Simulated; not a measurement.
E(q) of GdPd3 (Pm-3m)

The source of the geometry is a structure as deposited in COD; atoms and cell stay fixed.

Functional, mesh and filling: PBE, 8×8×8 k mesh, Fermi–Dirac smearing of 0.05 eV. PAW means the program on its default frozen-core files. Site moments are integrated in spheres about the atoms.

The reference run was typed so:

```yaml
crystal:
  lattice:
    - [4.08, 0.0, 0.0]
    - [0.0, 4.08, 0.0]
    - [0.0, 0.0, 4.08]
  atoms:
    - { symbol: Gd, position: [0.0, 0.0, 0.0], spin: 6.9, spin_axis: [1.0, 0.0, 0.0] }
    - { symbol: Pd, position: [0.0, 0.5, 0.5] }
    - { symbol: Pd, position: [0.5, 0.0, 0.5] }
    - { symbol: Pd, position: [0.5, 0.5, 0.0] }
magnetization:
  noncollinear: true
  spin_spiral: { q: [0.0, 0.0, 0.0] }
kpoints:
  mp_grid: { grid: [8, 8, 8] }
scf:
  occupations: { method: fermi_dirac, width: 0.05 }
hamiltonian:
  xc: pbe
  pseudopotentials: { kind: paw }
output:
  eigenvalues: false
```

Command: `dft run input.yaml --threads 2 --pin off --max-ram 6144MiB --backend cpu --events-out ev --progress --plain --runs-dir out`

The input for «spiral at 0.25 of the way from Γ to M» by PAW differs from it in these lines, output keys apart:

```diff
-  spin_spiral: { q: [0.0, 0.0, 0.0] }
+  spin_spiral: { q: [0.125, 0.125, 0.0] }
-  mp_grid: { grid: [8, 8, 8] }
+  mp_grid: { grid: [8, 8, 8], shift: [0.5, 0.5, 0.0] }
```

Flat spirals without spin–orbit coupling: moments start in the xy plane and turn about z by q·R from cell to cell, and their directions inside a cell are free. q runs from Γ to M = (0.500, 0.500, 0.000) in reciprocal cell vectors. Energies count from each method's run at q = 0. Each q is a vector of the k mesh, and the mesh is shifted by q/2 where needed, so that both spin components are sampled on the same points as at q = 0. In the program a GGA is taken by the program's default for non-collinear spins.

Problem. Where along the line is the energy lowest?

Solution. The lowest point lies at 1.000 of the way, 4.2 meV/cell under q = 0, so the antiferromagnetic state at the zone boundary wins along this line.
| fraction of Γ–M | |q| (1/Å) | ΔF PAW (meV/cell) | largest moment, PAW (μB) |
| --- | --- | --- | --- |
| 0.000 | 0.000 | 0.0 | 6.92 |
| 0.250 | 0.272 | -2.0 | 6.93 |
| 0.500 | 0.544 | -2.6 | 6.93 |
| 0.750 | 0.817 | -3.9 | 6.93 |
| 1.000 | 1.089 | -4.2 | 6.93 |

Without U a semilocal functional puts the f levels too near the Fermi level, which can change moments and the order of magnetic states; site and cell moments are spin moments. Spin–orbit coupling is left out although heavy atoms are present. With open f shells a run can end in a state that isn't the lowest. These are results for the start and cell typed. The real compound can order otherwise, in a larger cell, or not at all, since semilocal functionals without spin fluctuations often overstate magnetism; near a collapse of the moment, mesh and smearing move it by tens of per cent.

Timing: 5 timed runs behind this (inputs of 4 atoms) took 2.7 to 10 min of wall time each (median 7.6 min), on 2 threads of Arm Neoverse V1. The hosts were shared, and the program was a development build.
